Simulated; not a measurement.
**Energy ranking of Sn3Pd structures**

All numbers below come from DFT PBE, scalar-relativistic, plane waves, PAW. All cells share a 420 eV cutoff and Γ-centred k meshes spaced at most 0.3 Å⁻¹ (0.19 for metals, 2π included).

Temperature and zero-point effects are left out. The comparison covers the computed candidates alone. For metals, differences of a few meV/atom aren't resolved. No run is spin-polarised.

| # | started from | space group | atoms | V (Å³/atom) | ΔE (meV/atom) | gap on mesh (eV) |
| --- | --- | --- | --- | --- | --- | --- |
| 1 | database cell | Cmce (No. 64) | 16 | 23.7 | 0 | 0.00 |
| 2 | Cu3Au (L1_2) type | Pm-3m (No. 221) | 4 | 23.6 | 253 | 0.00 |
| 3 | BiF3 (D0_3) type | Fm-3m (No. 225) | 4 | 23.7 | 274 | 0.00 |

The lowest structure: Space group Cmce (No. 64), orthorhombic, a = 17.577 Å, b = 6.546 Å, c = 6.592 Å. Around Sn on Wyckoff site f (4 atoms of the primitive cell) lie 4 Pd at 2.88 Å, 1 Sn at 2.99 Å and 10 Sn at 3.34–3.68 Å; Sn on Wyckoff site g (8 atoms of the primitive cell) is coordinated by 2 Pd at 2.84 Å and 2 Sn at 3.07–3.19 Å (next Sn at 3.34 Å); Pd is coordinated by 8 Sn at 2.84–2.88 Å and 1 Pd at 2.98 Å. Its energy against the elements is -0.28 eV/atom. Energies over the elements count from the lowest elemental structures computed at the same level, with no empirical corrections.

```xyz
16
Lattice="8.7884 -3.2730 0.0000 8.7884 3.2730 0.0000 0.0000 0.0000 6.5916" Properties=species:S:1:pos:R:3 pbc="T T T"
Sn    8.7884   -2.2226    2.2299
Sn    8.7884    1.0504    1.0659
Sn    8.7884   -1.0504    5.5256
Sn    8.7884    2.2226    4.3617
Sn   11.7399   -1.1243    1.1308
Sn    5.8370    2.1487    2.1650
Sn    5.8370   -2.1487    4.4266
Sn   11.7399    1.1243    5.4608
Sn    5.8370    1.1243    5.4608
Sn   11.7399   -2.1487    4.4266
Sn   11.7399    2.1487    2.1650
Sn    5.8370   -1.1243    1.1308
Pd    1.4880    0.0000    0.0000
Pd    7.3004    0.0000    3.2958
Pd   16.0889    0.0000    0.0000
Pd   10.2765    0.0000    3.2958
```

The second: Space group Pm-3m (No. 221), cubic, a = 4.553 Å. Sn has 4 Pd at 3.22 Å and 8 Sn at 3.22 Å; Pd has 12 Sn at 3.22 Å.

Run times: 7 of the runs behind this needed 4.3 s to 4.1 min of wall time each (median 8.3 s), on 1 to 4 threads of Arm Neoverse V1 or Intel Xeon Platinum 8488C (Sapphire Rapids), where recorded. Launch command of the longest: `dft run input.yaml --threads 4 --pin off --max-ram 10240MiB --backend cpu --events-out ev --progress --plain --runs-dir out`. Some hosts were shared, so the times are rough. The program was a development build.
